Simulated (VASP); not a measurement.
Runs of VASP 6.6.1 on ZrS. It takes space group Fm-3m (No. 225, cubic). The conventional cell has a = 5.250 Å, b = 5.250 Å, c = 5.250 Å, α = 90.00°, β = 90.00°, γ = 90.00°. Zr (site symmetry m-3m) has 6 S at 2.62 Å as nearest neighbours. Around S (site symmetry m-3m) lie 6 Zr at 2.62 Å. 

```csv
task,level,potentials or basis,cell,k mesh,cutoff (eV),screening parameter,grid for exact exchange (PRECFOCK),mesh quality,pressure (GPa),relaxed volume (Å³/atom)
single point,"HSE(alpha, omega)","VASP PAW PBE potentials, release 64 (Zr_sv, S)",as given,5 × 5 × 5,520,0.6,Fast,coarse,-4.0,-
relaxation of cell and atoms,revPBE,"VASP PAW PBE potentials, release 64 (Zr_sv, S)",relaxed,9 × 9 × 9,600,-,-,not flagged,0.0,18.11
single point,"HSE(alpha, omega)","VASP PAW PBE potentials, release 64 (Zr_sv, S)",as given,5 × 5 × 5,520,0.3,Fast,coarse,-5.1,-
relaxation of cell and atoms,BLYP,"VASP PAW PBE potentials, release 64 (Zr_sv, S)",relaxed,9 × 9 × 9,600,-,-,not flagged,0.0,18.92
single point,"HSE(alpha, omega)","VASP PAW PBE potentials, release 64 (Zr_sv, S)",as given,5 × 5 × 5,520,0.1,Fast,coarse,-6.0,-
relaxation of cell and atoms,PBEsol,"VASP PAW PBE potentials, release 64 (Zr_sv, S)",relaxed,9 × 9 × 9,600,-,-,not flagged,-0.1,17.27
relaxation of cell and atoms,rev-vdW-DF2,"VASP PAW PBE potentials, release 64 (Zr_sv, S)",relaxed,9 × 9 × 9,600,-,-,not flagged,0.0,(a)
relaxation of cell and atoms,r2SCAN,"VASP PAW PBE potentials, release 64 (Zr_sv, S)",relaxed,9 × 9 × 9,600,-,-,not flagged,0.0,17.83
single point,"HSE(alpha, omega)","VASP PAW PBE potentials, release 64 (Zr_sv, S)",as given,5 × 5 × 5,520,0.4,Fast,coarse,-4.7,-
relaxation of cell and atoms,RPBE,"VASP PAW PBE potentials, release 64 (Zr_sv, S)",relaxed,9 × 9 × 9,600,-,-,not flagged,0.0,18.20
relaxation of cell and atoms,LDA,"VASP PAW LDA potentials, release 64 (Zr_sv, S)",relaxed,9 × 9 × 9,600,-,-,not flagged,0.0,16.94
single point,"HSE(alpha, omega)","VASP PAW PBE potentials, release 64 (Zr_sv, S)",as given,5 × 5 × 5,520,0.15,Fast,coarse,(b),-
```

Alike in all rows: no spin polarisation; smearing fermi-dirac 0.05 eV.

**Question.** Estimate the missing entries.

**Answer.** (a) 17.67; (b) -5.7.

Caveats: some runs use coarse meshes; the PAW data sets were made with another functional, which shifts forces and pressure a little (some runs).

Runs at the PBE level aren't shown here.

Timing: 12 timed runs behind this (inputs of 2 atoms) took 50 s to 4.1 min of wall time each (median 2.5 min), on one MPI rank of Intel Xeon 6975P-C (Granite Rapids). Among them: revPBE cell relaxation, 50 s; RPBE cell relaxation, 57 s; LDA cell relaxation, 77 s; BLYP cell relaxation, 2.2 min; HSE(alpha single point (5 runs), 2.4 to 3.2 min each; rev-vdW-DF2 cell relaxation, 4.1 min. Launch command: `mpirun -np 1 vasp_std > vasp.out`. This isn't a like-for-like benchmark. The hosts were shared, so the times are rough.
